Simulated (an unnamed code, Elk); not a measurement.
# Ti₃Hg: levels along high-symmetry lines

```xyz
4
Lattice="4.1654 0.0000 0.0000 0.0000 4.1654 0.0000 0.0000 0.0000 4.1654" Properties=species:S:1:pos:R:3 pbc="T T T"
Ti    0.0000    2.0827    2.0827
Ti    2.0827    0.0000    2.0827
Ti    2.0827    2.0827    0.0000
Hg    0.0000    0.0000    0.0000
```

Atoms are numbered in the order listed.

The cell is COD entry 1522698, as deposited and not checked against the literature; nothing was relaxed.

No spin–orbit coupling, which matters for the heavy atoms here.

Level of theory: DFT, TB-mBJ exchange potential with LDA correlation, all-electron APW+lo, Dirac cores, scalar-relativistic bands (Elk 11.2.3 with local patches).

Sampling and basis: a Γ-centred 7×7×7 k mesh, Fermi–Dirac smearing of 0.0272 eV, R·Kmax = 8 on the mean sphere radius, lmax = 10, no spin polarisation; the energy settled, though the test on the potential was never met; the unnamed code's LAPW agrees with Elk's plain run of this crystal in finding no gap (where the two part, Elk's levels and gaps are left out).

Points in fractions of the reciprocal vectors of this cell: Γ (0, 0, 0), X (0, 0.5, 0), M (0.5, 0.5, 0), R (0.5, 0.5, 0.5). The path joins them by straight lines in the order Γ–X–M–Γ–R–X–R–M; legs that retrace an earlier one aren't tabulated. Energies are in eV from the Fermi level.

Problem. Is there a gap?

Solution. none: bands cross the Fermi level, a metal.

Problem. List the levels between -5 and 5 eV at the symmetry points.

Solution. 
Γ: -2.76, -0.67 (×3), -0.30 (×2), 1.84 (×3), 1.91 (×3), 2.79 (×2), 3.12, 3.27 (×3)
X: -3.92, -1.55, -0.89 (×2), -0.65, 0.62 (×2), 0.64, 0.97, 1.55, 1.59 (×2), 1.63, 1.93, 2.78, 3.27
M: -2.57 (×2), -1.04 (×2), -0.38, -0.12 (×2), 0.82 (×2), 1.49, 1.56 (×2), 1.93, 1.99, 2.44, 2.59, 3.97 (×2)
R: -1.13 (×3), -0.39 (×3), 0.61 (×3), 0.89, 2.05 (×3), 2.12 (×2), 3.06 (×3), 3.95

Timing (inputs of 4 atoms), wall time on one thread (processor not recorded): unnamed code, 32 s. The unnamed code was a development build.
